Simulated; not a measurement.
**Trial inputs on HfBe2**

The reference input for the program (plane-wave DFT with PAW):

```yaml
crystal:
  lattice:
    - [3.7795013321, 0.0, 0.0]
    - [-1.8897506661, 3.2731441672, 0.0]
    - [0.0, 0.0, 3.1699582]
  atoms:
    - { symbol: Hf, position: [0.0, 0.0, 0.0] }
    - { symbol: Be, position: [0.33333333, 0.66666667, 0.5] }
    - { symbol: Be, position: [0.66666667, 0.33333333, 0.5] }
basis:
  ecutwfc: 420
kpoints:
  mp_grid: { grid: [6, 6, 4] }
hamiltonian:
  xc: pbe
scf:
  occupations: { method: gaussian, width: 0.1 }
output:
  forces: true
  stress: true
  eigenvalues: true
```

Command:

```bash
dft run input.yaml --threads 1 --pin off --max-ram 1331MiB --backend cpu --events-out ev --progress --plain --runs-dir out
```

The run converges in 6 SCF iterations on 21 irreducible k-points: pressure 0.59 GPa, no gap.

The inputs are trials, many of them unsound on purpose. Their numbers show the effect of the settings and aren't properties of the material. Each trial's input is given as a difference from the reference's; energies are extrapolated to zero smearing where there is one, and pressure is positive in compression.

Trial 1:

```diff
 kpoints:
-  mp_grid: { grid: [6, 6, 4] }
+  mp_grid: { grid: [2, 3, 3] }
 scf:
+  max_iter: 100
+accuracy: low
```

The run converges in 6 SCF iterations on 8 irreducible k-points: energy 27.4 meV per atom above the reference, pressure 0.83 GPa, largest force 0.193 eV/Å, no gap. It warns that the mesh lowers the symmetry.

Of two timed runs behind this (PBE single point; inputs of 3 atoms), the shorter took 2.6 s of wall time and the longer 3.3 s, on one thread (processor not recorded). The program was a development build.
